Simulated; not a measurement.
Input and command of a calculation (plane waves; scalar-relativistic PAW potentials unless the input names others):

```yaml
crystal:
  lattice:
    - [0.0, 2.5608928802, 2.5608928802]
    - [2.5608928802, 0.0, 2.5608928802]
    - [2.5608928802, 2.5608928802, 0.0]
  atoms:
    - { symbol: Zr, position: [0.0, 0.0, 0.0] }
    - { symbol: S, position: [0.5, 0.5, 0.5] }
basis:
  ecutwfc: 420
kpoints:
  mp_grid: { grid: [14, 14, 14] }
hamiltonian:
  xc: pbe
scf:
  occupations: { method: gaussian, width: 0.1 }
  mixing: { algorithm: anderson, beta: 1.5, ndim: 1, preconditioner: none }
  max_iter: 60
output:
  forces: true
  eigenvalues: true
  stress: true
```

```bash
dft run input.yaml --threads 1 --pin off --max-ram 2560MiB --backend cpu --events-out ev --progress --plain --runs-dir out
```

Task: What is wrong with this input?

Result: The program refuses it, because of mixing far too strong (scf.mixing: not typed → {"algorithm": "anderson", "beta": 1.5, "ndim": 1, "preconditioner": "none"}). Without that key it is accepted.

Abridged log:
```
Error: invalid value for `scf.mixing.beta`: must be finite and in (0, 1]; got 1.5
```